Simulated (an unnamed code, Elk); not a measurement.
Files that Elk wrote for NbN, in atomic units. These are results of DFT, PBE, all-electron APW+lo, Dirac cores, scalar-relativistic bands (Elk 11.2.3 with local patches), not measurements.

```
CELL_PARAMETERS angstrom
0.00000 2.19450 2.19450
2.19450 0.00000 2.19450
2.19450 2.19450 0.00000
ATOMIC_POSITIONS crystal
Nb 0.50000 0.50000 0.50000
N 0.00000 0.00000 0.00000
```

The geometry is COD entry 1538667, unchecked; take it as a test cell.

Settings: a Γ-centred 13×13×13 k mesh, Fermi–Dirac smearing of 0.0544 eV, R·Kmax = 8 on the mean sphere radius, lmax = 10, no spin polarisation; the unnamed code's LAPW agrees with Elk's plain run of this crystal in finding no gap (where the two part, Elk's levels and gaps are left out).

EVALCORE.OUT

```
Species :    1 (Nb), atom :    1
 n =  1, l =  0, k =  1 :   -690.2054956    
 n =  2, l =  0, k =  1 :   -95.94553615    
 n =  2, l =  1, k =  1 :   -87.99202322    
 n =  2, l =  1, k =  2 :   -84.47226108    
 n =  3, l =  0, k =  1 :   -15.44420778    
 n =  3, l =  1, k =  1 :   -12.45019790    
 n =  3, l =  1, k =  2 :   -11.88003214    
 n =  3, l =  2, k =  2 :   -6.595477034    
 n =  3, l =  2, k =  3 :   -6.489321606    
Species :    2 (N), atom :    1
 n =  1, l =  0, k =  1 :   -13.29069339
```

LINENGY.OUT

```
Species : 1 (Nb), atom : 1
 APW functions :
  l = 0, energy derivative = 0 :   0.1500000000    
  l = 1, energy derivative = 0 :   0.1500000000    
  l = 2, energy derivative = 0 :   0.1500000000    
  l = 3, energy derivative = 0 :   0.1500000000    
  l = 4, energy derivative = 0 :   0.1500000000    
  l = 5, energy derivative = 0 :   0.1500000000    
  l = 6, energy derivative = 0 :   0.1500000000    
  l = 7, energy derivative = 0 :   0.1500000000    
  l = 8, energy derivative = 0 :   0.1500000000    
  l = 9, energy derivative = 0 :   0.1500000000    
  l = 10, energy derivative = 0 :   0.1500000000    
 local-orbital functions :
  l.o. = 1, l = 0, energy derivative = 0 :   0.1500000000    
  l.o. = 1, l = 0, energy derivative = 1 :   0.1500000000    
  l.o. = 2, l = 1, energy derivative = 0 :   0.1500000000    
  l.o. = 2, l = 1, energy derivative = 1 :   0.1500000000    
  l.o. = 3, l = 2, energy derivative = 0 :   0.1500000000    
  l.o. = 3, l = 2, energy derivative = 1 :   0.1500000000    
  l.o. = 4, l = 0, energy derivative = 0 :   0.1500000000    
  l.o. = 4, l = 0, energy derivative = 0 :   -1.459283469    
  l.o. = 5, l = 1, energy derivative = 0 :   0.1500000000    
  l.o. = 5, l = 1, energy derivative = 0 :  -0.5591395112    
  l.o. = 6, l = 2, energy derivative = 0 :   0.1500000000    
  l.o. = 6, l = 2, energy derivative = 0 :   0.8109145075    
Species : 2 (N), atom : 1
 APW functions :
  l = 0, energy derivative = 0 :   0.1500000000    
  l = 1, energy derivative = 0 :   0.1500000000    
  l = 2, energy derivative = 0 :   0.1500000000    
  l = 3, energy derivative = 0 :   0.1500000000    
  l = 4, energy derivative = 0 :   0.1500000000    
  l = 5, energy derivative = 0 :   0.1500000000    
  l = 6, energy derivative = 0 :   0.1500000000    
  l = 7, energy derivative = 0 :   0.1500000000    
  l = 8, energy derivative = 0 :   0.1500000000    
  l = 9, energy derivative = 0 :   0.1500000000    
  l = 10, energy derivative = 0 :   0.1500000000    
 local-orbital functions :
  l.o. = 1, l = 0, energy derivative = 0 :   0.1500000000    
  l.o. = 1, l = 0, energy derivative = 1 :   0.1500000000    
  l.o. = 2, l = 1, energy derivative = 0 :   0.1500000000    
  l.o. = 2, l = 1, energy derivative = 1 :   0.1500000000    
  l.o. = 3, l = 0, energy derivative = 0 :   0.1500000000    
  l.o. = 3, l = 0, energy derivative = 0 :   0.4914073586    
  l.o. = 4, l = 1, energy derivative = 0 :   0.1500000000    
  l.o. = 4, l = 1, energy derivative = 1 :   0.1500000000    
  l.o. = 4, l = 1, energy derivative = 2 :   0.1500000000
```

(1) The reference level, the Fermi level, lies at 0.60368 Ha. How far below it, in eV, is the 1s level of the first atom?

## Answers

(1) 18797.9 eV.

Wall-clock times with 2 atoms in the input: unnamed code, 34 s on one thread of Arm Neoverse V1. The unnamed code was a development build.
